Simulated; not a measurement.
# Calculated gradients around a point defect for InP with an In vacancy

Defect: an In vacancy, cell charge -3, 53 atoms; a supercell of InP (zinc blende type, F-43m) built from a COD entry, with the ions relaxed around the defect (PBE).

Space group F-43m (No. 216); a = 17.5830 Å.

| site | Wyckoff | site symmetry | x | y | z |
| --- | --- | --- | --- | --- | --- |
| In1 | 48h | ..m | 0.1616 | 0.9946 | 0.1616 |
| In4 | 16e | .3m | 0.3322 | 0.8322 | 0.1678 |
| In8 | 16e | .3m | 0.6661 | 0.6661 | 0.3339 |
| In14 | 24f | 2.mm | 0.5000 | 0.6683 | 0.5000 |
| P27 | 16e | .3m | 0.0713 | 0.9287 | 0.0713 |
| P28 | 24g | 2.mm | 0.2500 | 0.9186 | 0.2500 |
| P32 | 48h | ..m | 0.5835 | 0.7518 | 0.4165 |
| P40 | 16e | .3m | 0.4165 | 0.5835 | 0.4165 |
| P53 | 4c | -43m | 0.7500 | 0.2500 | 0.7500 |

One atom of each set is listed; the run and its k-mesh use a cell of 53 atoms with edges of 12.43, 12.43, 12.43 Å.

The vacancy sits at fractional position (0.0000, 0.0000, 0.0000).

All values are calculated (DFT, PBE, plane waves and PAW, scalar-relativistic, 420 eV cutoff, Γ-centred 2×2×2 k-points, Fermi–Dirac smearing 0.01 eV, cell charge -3), not measured.

C_Q = eQV_zz/h, which is 24.18 MHz for Q = 1 b and V_zz = 10²¹ V/m²; η = (V_xx − V_yy)/V_zz.

Moments used: Q(115In) = 772.0 mb. A dash for C_Q marks nuclei without such a moment.

Problem. List the sites by distance from the defect with their parameters.

Solution. The run is not spin-polarised.

```
site  atoms alike  distance (Å)  V_zz (10²¹ V/m²)     η  C_Q (MHz)
 P27            4          2.17             -1.98  0.00          –
 In1           12          4.02             -8.20  0.03       -153
 P32           12          4.83             -0.81  0.83          –
In14            6          5.83              1.69  0.91       31.5
 P28            6          6.38              0.43  0.91          –
 In8            4          7.18              1.07  0.00       20.0
 In4            4          7.18              2.07  0.00       38.6
 P53            1          7.61              0.00     –          –
```

The nearest sites are listed, then the nearest (where missing) and the farthest of each element: 8 of 9 sites, with |V_zz| up to 0.091 on the others.

In the pure host every site is cubic and has no gradient, so all of these come from the defect and its images.

The defect repeats with the cell of 53 atoms, so it feels its images. P28, In8, In4 and P53 lie about as near to a second image as to the first, so V_zz and η there (zeros too) aren't those beside a lone defect. A uniform background compensates the cell's charge. Without spin–orbit coupling (the program notes it for In) the gradients can shift by some per cent, and by up to a factor of two as the program warns. With a gap of 0.6 eV on this mesh, small gradients can still move by 0.1 × 10²¹ V/m² or more as the k-mesh gets denser. Where η is near 1 the sign of V_zz means little.

Time and hardware: a run of the calculation behind this (53 atoms in its input) took 2.2 min on 4 threads of Arm Neoverse V2, with a peak memory of 6.1 GiB. Command: `dft run input.yaml --threads 4 --pin off --max-ram 8192MiB --backend cpu --events-out ev --progress --plain --runs-dir out`. The machine was shared with other jobs. The program was a development build.
